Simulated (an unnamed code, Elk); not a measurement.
Bands of GdCu

```xyz
2
Lattice="3.5020 0.0000 0.0000 0.0000 3.5020 0.0000 0.0000 0.0000 3.5020" Properties=species:S:1:pos:R:3 pbc="T T T"
Gd    1.7510    1.7510    1.7510
Cu    0.0000    0.0000    0.0000
```

Atom numbers follow the list: Gd1, Cu2.

The cell is COD entry 2310294, as deposited and not checked against the literature; nothing was relaxed.

Where the f shell is localised, expect the real compound to differ from this run without U.

Runs of this kind can end on a higher state of the open shell or of the magnetic order, so this needn't be the ground state of the method.

Spin–orbit coupling is left out, though it moves levels of the heavy atoms by tenths of an eV or more.

These are results of Elk 11.2.3 with local patches, DFT, PBE, all-electron APW+lo, Dirac cores, scalar-relativistic bands, not measurements.

The runs use a Γ-centred 9×9×9 k mesh, Fermi–Dirac smearing of 0.0816 eV, R·Kmax = 8 on the mean sphere radius, lmax = 10, spin-polarised from start moments Gd1 up, ending with a cell moment of 7.05 μB; the unnamed code's LAPW agrees with Elk's plain run of this crystal in finding no gap and within 0.2 μB a magnetic atom in the moment (where the two part, Elk's levels and gaps are left out).

Points in fractions of the reciprocal vectors of this cell: Γ (0, 0, 0), X (0, 0.5, 0), M (0.5, 0.5, 0), R (0.5, 0.5, 0.5). The path runs Γ–X–M–Γ–R–X–R–M. Energies are in eV from the Fermi level; (×n) counts levels within 4 meV of each other, which need not be degenerate by symmetry.

List the spin-down levels at X between -20 and 10 eV.

-19.84 (×2), -3.29, -3.17, -2.86 (×2), -2.77, -2.68, -1.91, 0.45, 0.50, 0.54 (×2), 0.66, 0.67 (×2), 1.00, 2.35 (×2), 6.11, 7.72, 9.48.

List the spin-up levels at R between -20 and 10 eV.

-4.61, -4.55 (×2), -4.54, -4.45 (×3), -2.99 (×3), -2.52 (×2), -1.86 (×3), 1.64, 6.55 (×2), 6.88 (×3).

List the spin-up levels at M between -20 and 10 eV.

-4.59 (×2), -4.53, -4.51, -4.50, -4.45, -4.44, -4.22, -3.56, -3.09 (×2), -2.54, -2.11, 0.69, 0.96 (×2), 3.32 (×2), 6.36, 8.32, 8.70, 9.03.

What is the band gap?

none: bands cross the Fermi level, a metal.

Wall time of the runs with 2 atoms in the input: unnamed code, 31 s on one thread (processor not recorded). The unnamed code was a development build.
